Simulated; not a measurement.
# One structure, 3 elements: VN, NbN, TaN

Plane-wave DFT with scalar-relativistic PAW potentials, cutoff 420 eV, Γ-centred meshes chosen by cell and gap, Gaussian smearing with energies taken to zero width. Every cell was relaxed (cell and atoms) in a run of its own, within the symmetry of its start. Functional: PBEsol.

All members share space group P6_3mc and the same sites; only the element on one set of sites changes (V, Nb, Ta). Members needn't be the stable form of their composition. Energies over the elements, where given, are against the elements' standard states in the same functional (H₂, N₂, O₂ and halogens uncorrected, Hg as a solid). The first member:

Space group P6_3mc (No. 186). a = 2.967 Å, b = 2.967 Å, c = 5.440 Å, α = 90.00°, β = 90.00°, γ = 120.00°
```
atom site symmetry x y z
   V    2b       3m.  0.3333  0.6667  0.0225
   N    2b       3m.  0.3333  0.6667  0.3625
```

**Question.** How do size, gap and binding change down the group?

**Answer.**
| compound | V (Å³/atom) | a (Å) | c (Å) | energy over elements (eV/atom) |
| --- | --- | --- | --- | --- |
| VN | 10.37 | 2.967 | 5.440 | -0.939 |
| NbN | 12.88 | 3.157 | 5.970 | -0.878 |
| TaN | 12.78 | 3.122 | 6.054 | -0.887 |

Over the series the volume has no steady trend down the group (least for V); all are metallic on the mesh; binding against the elements is strongest for V. Ta is no larger than Nb here (12.78 against 12.88 Å³/atom), as one expects from the lanthanide contraction and relativistic shrinking of 6s.

Spin-orbit coupling is left out, which matters for the bands of heavy elements.

Run times: 7 timed runs behind this took 1 to 55 s of wall time each (median 4.1 s), on 1 to 4 threads of Intel Xeon 6975P-C (Granite Rapids), where recorded. Launch command of the longest: `dft run input.yaml --threads 1 --pin off --max-ram 2560MiB --backend cpu --events-out ev --progress --plain --runs-dir out`. Some hosts were shared with other jobs. The program was a development build.
